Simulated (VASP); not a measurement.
LaC2:

```xyz
3
Lattice="-1.9670 1.9670 3.2860 1.9670 -1.9670 3.2860 1.9670 1.9670 -3.2860" Properties=species:S:1:pos:R:3 pbc="T T T"
La    0.0000    0.0000    0.0000
C     0.0000    0.0000    2.6485
C     0.0000    0.0000    3.9235
```

```yaml
Program: VASP 6.6.1
Task: relaxation of cell and atoms
Functional: PBEsol
Potentials_or_basis: VASP PAW PBE potentials, release 64 (La, C)
Cutoff: 520 eV
k_mesh: 16 × 16 × 16
Occupations: gaussian, width 1 eV
Spin: no spin polarisation
```

At the start: pressure -0.2 GPa; volume 16.95 Å³/atom.

Task: Where does the relaxation end?

Result: Over 23 steps the energy falls by 6.8 meV/atom and the volume is 16.60 Å³/atom (-2.1 %); space group I4/mmm (No. 139, to 0.05 Å).

The path:
| step | energy change (eV) | largest force (eV/Å) | pressure (GPa) | volume (Å³) |
| --- | --- | --- | --- | --- |
| 1 | 0.0000 | 1.3603 | -0.21 | 50.86 |
| 2 | 0.3822 | 5.1361 | -8.81 | 50.68 |
| 3 | -0.0142 | 0.1197 | -2.04 | 50.83 |
| 4 | -0.0143 | 0.0115 | -1.90 | 50.83 |
| 5 | -0.0199 | 0.0417 | 0.42 | 49.61 |
| 6 | -0.0203 | 0.0349 | -0.05 | 49.84 |
| 7 | -0.0204 | 0.0682 | 0.09 | 49.81 |
| 8 | -0.0204 | 0.0373 | 0.05 | 49.82 |
| 9 | -0.0204 | 0.0434 | -0.10 | 49.82 |
| 10 | -0.0204 | 0.0029 | -0.03 | 49.82 |
| 11 | -0.0204 | 0.0046 | -0.03 | 49.82 |
| 12 | -0.0204 | 0.0056 | -0.03 | 49.82 |
| 13 | -0.0204 | 0.0013 | -0.01 | 49.81 |
| 14 | -0.0204 | 0.0000 | -0.01 | 49.81 |
| 15 | -0.0204 | 0.0009 | -0.01 | 49.81 |
| 16 | -0.0204 | 0.0033 | -0.02 | 49.81 |
| 17 | -0.0204 | 0.0017 | -0.02 | 49.81 |
| 18 | -0.0204 | 0.0011 | -0.02 | 49.81 |
| 19 | -0.0204 | 0.0006 | -0.02 | 49.81 |
| 20 | -0.0204 | 0.0035 | -0.01 | 49.81 |
| 21 | -0.0204 | 0.0036 | 0.00 | 49.81 |
| 22 | -0.0204 | 0.0035 | 0.00 | 49.81 |
| 23 | -0.0204 | 0.0001 | 0.00 | 49.80 |

Final structure:
```
CELL_PARAMETERS angstrom
-1.94996 1.94996 3.27455
1.94996 -1.94996 3.27455
1.94996 1.94996 -3.27455
ATOMIC_POSITIONS crystal
La 0.00000 0.00000 0.00000
C 0.40108 0.40108 0.00000
C 0.59892 0.59892 0.00000
```

Caveat: the PAW data sets were made with another functional, which shifts forces and pressure a little.

The PBEsol cell relaxation behind this (3 atoms in its input) took 26 min of wall time on one MPI rank of AMD EPYC 9R14 (Zen 4). The command was `mpirun -np 1 vasp_std > vasp.out`. The host was shared with other jobs, which can slow a run.
